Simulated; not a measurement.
# TaNi3 (I4/mmm): equation of state

How stiff is TaNi3 in PBEsol, and what volume does it want? The cell is scaled to several volumes.

Everything below comes from runs of the program. Logs are shortened: lines on timing, memory, paths and dates and some standing lists are left out, and cuts for length are marked.

**1. The crystal as given**

Symmetry: I4/mmm, No. 139, tetragonal system. Conventional cell: a = 3.627 Å, b = 3.627 Å, c = 7.455 Å, α = 90.00°, β = 90.00°, γ = 90.00°. Ta (site symmetry 4/mmm) has 12 Ni at 2.56 to 2.60 Å as nearest neighbours. Ni (site symmetry 4/mmm) has 4 Ta at 2.56 Å and 8 Ni at 2.60 Å as nearest neighbours. Ni (site symmetry -4m2) has 8 Ni at 2.56 to 2.60 Å and 4 Ta at 2.60 Å as nearest neighbours.

**2. Equation of state, PBEsol, collinear spin, ferromagnetic start**

Potentials or basis: all-electron LAPW, scalar-relativistic.

No new run: the results of the series are fitted here.

Results:

- Equilibrium volume: 11.90 Å³/atom
- Bulk modulus at fixed shape and positions: 245 GPa
- Pressure derivative of the bulk modulus: 4.5

Energy against volume, from the lowest point:
```csv
volume (Å³/atom),energy (meV/atom)
11.523,9.12
11.769,0.44
12.014,0.00
12.259,6.91
12.504,20.37
12.749,39.69
12.994,64.22
```

Caveat: the cell was scaled at fixed shape and fractional positions, which overstates the stiffness of a crystal with free parameters, most of all of layers and chains; the starting moments weren't kept. Spin-orbit coupling is left out, which matters for the levels of Ta.

Cost: the PBEsol equation of state behind this (4 atoms in its input) took 9.5 min of wall time on 4 threads of Arm Neoverse V1. The host was shared, so the time is rough. The program was a development build.
